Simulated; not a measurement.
# AgCl, one cell by several methods

```yaml
crystal:
  lattice:
    - [3.92688, 0.00000, 0.00000]
    - [0.00000, 4.00305, 0.00000]
    - [-0.54915, 0.00000, 5.57242]
  atoms:
    - { symbol: Ag, position: [0.18402, 0.25000, 0.21808] }
    - { symbol: Ag, position: [0.81598, 0.75000, 0.78192] }
    - { symbol: Cl, position: [0.70766, 0.75000, 0.26256] }
    - { symbol: Cl, position: [0.29234, 0.25000, 0.73744] }
```

Atom numbers follow the list: Ag1, Ag2, Cl3, Cl4.

Conventional cell: a = 3.927 Å, b = 4.003 Å, c = 5.599 Å, α = 90.00°, β = 95.63°, γ = 90.00°. Ag (atom 1) is surrounded by 6 Cl at 2.77 to 2.90 Å. Cl (atom 3) has 6 Ag at 2.77 to 2.90 Å as nearest neighbours.

The cell is the one relaxed in the Materials Project (mp-570687), not relaxed further here; entries there can be hypothetical.

Methods: DFT, r2SCAN, PAW with the program's default frozen-core files, scalar-relativistic; DFT, r2SCAN, all-electron PAW with datasets made for the crystal, scalar-relativistic; DFT, r2SCAN, all-electron LAPW, scalar-relativistic.

For PAW: a Γ-centred 8×8×6 k mesh, Fermi–Dirac smearing of 0.03 eV, cutoff 500 eV, no spin polarisation; the PAW files were made with PBE, and the program remakes their frozen cores for this functional. The crystal-made all-electron datasets (AE datasets) take a cutoff of 260 eV at this cell. LAPW targets a basis error of 0.5 meV/atom. The runs share mesh, smearing and spin set-up. Plane-wave (PAW) pressures include the program's estimate of the Pulay term.

Stress and pressure are positive in compression.

No spin–orbit coupling: at heavy atoms the gradients can be off by tens of per cent for that reason.

Levels count from the top of the valence band.

```json
{"quantity": "pressure (GPa)", "PAW": "-1.88", "AE datasets": "-1.87", "LAPW": "-1.87"}
{"quantity": "stress xx (GPa)", "PAW": "-1.88", "AE datasets": "-1.87", "LAPW": "-1.87"}
{"quantity": "stress yy (GPa)", "PAW": "-1.94", "AE datasets": "-1.93", "LAPW": "-1.94"}
{"quantity": "stress zz (GPa)", "PAW": "-1.82", "AE datasets": "-1.81", "LAPW": "-1.81"}
{"quantity": "stress xz (GPa)", "PAW": "0.17", "AE datasets": "0.17", "LAPW": "0.17"}
{"quantity": "force on Ag1, z (eV/Å)", "PAW": "0.070", "AE datasets": "0.070", "LAPW": "0.070"}
{"quantity": "force on Cl3, x (eV/Å)", "PAW": "0.031", "AE datasets": "0.031", "LAPW": "0.031"}
{"quantity": "band gap (eV)", "PAW": "1.396", "AE datasets": "1.401", "LAPW": "1.401"}
{"quantity": "highest filled level at B (eV)", "PAW": "-1.003", "AE datasets": "-1.002", "LAPW": "-1.002"}
{"quantity": "lowest empty level at B (eV)", "PAW": "3.488", "AE datasets": "3.491", "LAPW": "3.492"}
{"quantity": "highest filled level at A (eV)", "PAW": "0.000", "AE datasets": "0.000", "LAPW": "0.000"}
{"quantity": "lowest empty level at A (eV)", "PAW": "4.194", "AE datasets": "4.194", "LAPW": "4.194"}
{"quantity": "highest filled level at Z (eV)", "PAW": "-0.117", "AE datasets": "-0.116", "LAPW": "-0.116"}
{"quantity": "lowest empty level at Z (eV)", "PAW": "5.193", "AE datasets": "5.195", "LAPW": "5.195"}
{"quantity": "field gradient Vzz at Ag1 (10²¹ V/m²)", "PAW": "1.95", "AE datasets": "1.99", "LAPW": "–"}
```

PAW's pressure differs from the LAPW value by about 0.01 GPa or less. Datasets made for the crystal and LAPW share parts of one code, so their agreement isn't an independent check.

Cost: 3 timed runs behind this (inputs of 4 atoms) needed 71 s to 1.7 min of wall time each, on one thread of Arm Neoverse V2. Launch command: `dft run input.yaml --threads 1 --pin off --max-ram 4096MiB --backend cpu --events-out ev --progress --plain --runs-dir out`. The hosts were shared with other jobs. The program was a development build.
